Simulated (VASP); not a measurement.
The system is ZrSn2.

```
Zr Sn
1.0
     0.00000    4.83091    4.97111
     2.85245    0.00000    4.97111
     2.85245    4.83091    0.00000
Zr Sn
2 4
Direct
  0.50000 0.50000 0.50000
  0.75000 0.75000 0.75000
  0.08075 0.41925 0.08075
  0.83075 0.16925 0.83075
  0.41925 0.08075 0.41925
  0.16925 0.83075 0.16925
```

The cell comes from a database or a generator and needn't be the stable form of this composition.

```yaml
Program: VASP 6.6.1
Task: relaxation of cell and atoms
Functional: LDA
Potentials_or_basis: VASP PAW LDA potentials, release 64 (Zr_sv, Sn_d)
Cutoff: 600 eV
k_mesh: 8 × 8 × 8
Occupations: methfessel-paxton, width 0.1 eV
Spin: no spin polarisation
```

At the start: pressure -4.8 GPa; volume 22.83 Å³/atom.

**Question.** Where does the relaxation end?

**Answer.** Over 12 steps the energy falls by 18.9 meV/atom and the volume is 21.66 Å³/atom (-5.2 %); space group Fddd (No. 70, to 0.05 Å).

Step by step:
| step | energy change (eV) | largest force (eV/Å) | pressure (GPa) | volume (Å³) |
| --- | --- | --- | --- | --- |
| 1 | 0.0000 | 0.0315 | -4.83 | 137.00 |
| 2 | 0.0047 | 0.0582 | 6.04 | 123.79 |
| 3 | -0.1088 | 0.0109 | -0.02 | 130.21 |
| 4 | -0.1088 | 0.0122 | 0.10 | 130.08 |
| 5 | -0.1128 | 0.0301 | 0.09 | 129.82 |
| 6 | -0.1131 | 0.0266 | 0.11 | 129.87 |
| 7 | -0.1132 | 0.0198 | -0.14 | 130.11 |
| 8 | -0.1132 | 0.0222 | -0.06 | 130.06 |
| 9 | -0.1132 | 0.0209 | -0.08 | 130.07 |
| 10 | -0.1133 | 0.0135 | -0.03 | 130.01 |
| 11 | -0.1134 | 0.0088 | 0.00 | 129.96 |
| 12 | -0.1134 | 0.0030 | 0.01 | 129.94 |

Final structure:
```yaml
crystal:
  lattice:
    - [0.00000, 4.73677, 4.92047]
    - [2.78759, 0.00000, 4.92047]
    - [2.78759, 4.73677, 0.00000]
  atoms:
    - { symbol: Zr, position: [0.50000, 0.50000, 0.50000] }
    - { symbol: Zr, position: [0.75000, 0.75000, 0.75000] }
    - { symbol: Sn, position: [0.08118, 0.41882, 0.08118] }
    - { symbol: Sn, position: [0.83118, 0.16882, 0.83118] }
    - { symbol: Sn, position: [0.41882, 0.08118, 0.41882] }
    - { symbol: Sn, position: [0.16882, 0.83118, 0.16882] }
```

Time and hardware: the LDA cell relaxation behind this (6 atoms in its input) took 42 min of wall time on 2 MPI ranks of AMD EPYC 7R13 (Zen 3). Command: `mpirun -np 2 vasp_std > vasp.out`. The host was shared, so the time is rough.
